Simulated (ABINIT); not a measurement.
The system is HfS2.

```
Hf S
1.0
     3.63966    0.00000    0.00000
    -1.81983    3.15204    0.00000
     0.00000    0.00000    6.05556
Hf S
1 2
Direct
  0.00000 0.00000 0.00000
  0.33333 0.66667 0.23605
  0.66667 0.33333 0.76395
```

The cell is a database's computed one.

- Program: ABINIT 10.8.3 (patched build)
- Task: single point
- Functional: PBE
- Potentials or basis: JTH PAW PBE v2.0
- Cutoff: 544 eV
- k mesh: 8 × 8 × 5
- Occupations: fermi-dirac, width 0.05 eV
- Spin: no spin polarisation

On this cell: pressure 1.5 GPa; largest force 0.164 eV/Å; band gap on the k mesh 1.22 eV, indirect (least direct gap 1.93 eV).

The same run follows on a disturbed copy (atoms moved at random, drawn with an rms of 0.05 Å):

```
Hf S
1.0
     3.63966    0.00000    0.00000
    -1.81983    3.15204    0.00000
     0.00000    0.00000    6.05556
Hf S
1 2
Direct
  0.99920 0.97422 0.00743
  0.33068 0.64862 0.23809
  0.65334 0.32435 0.75579
```

Q: What does the disturbed cell give?

A: The energy moves by +13.9 meV/atom; pressure 0.0 GPa; largest force 0.955 eV/Å; band gap on the k mesh 1.15 eV, indirect (least direct gap 1.94 eV).

Forces in eV/Å, atoms in the order of the input:
```
Hf  -0.095  0.099 -0.945
S   -0.085  0.009  0.303
S    0.180 -0.108  0.641
```

Stress tensor (GPa, compression positive):
```
 0.13  0.08 -0.88
 0.08  0.08  0.39
-0.88  0.39 -0.18
```

Caveats: spin-orbit coupling is left out, which moves the levels of the heavy elements; an odd mesh through Γ misses points on the zone boundary, where band edges often lie; this functional lacks dispersion, which binds the layers, so the pressure and a relaxed spacing across them are unreliable (some runs).

Time and hardware: of two timed runs behind this (PBE single point; inputs of 3 atoms), the shorter took 51 s of wall time and the longer 3.4 min, on one thread of Arm Neoverse V1. Launch command: `abinit run.abi > log 2>&1`. The hosts were shared with other jobs, which can slow a run.
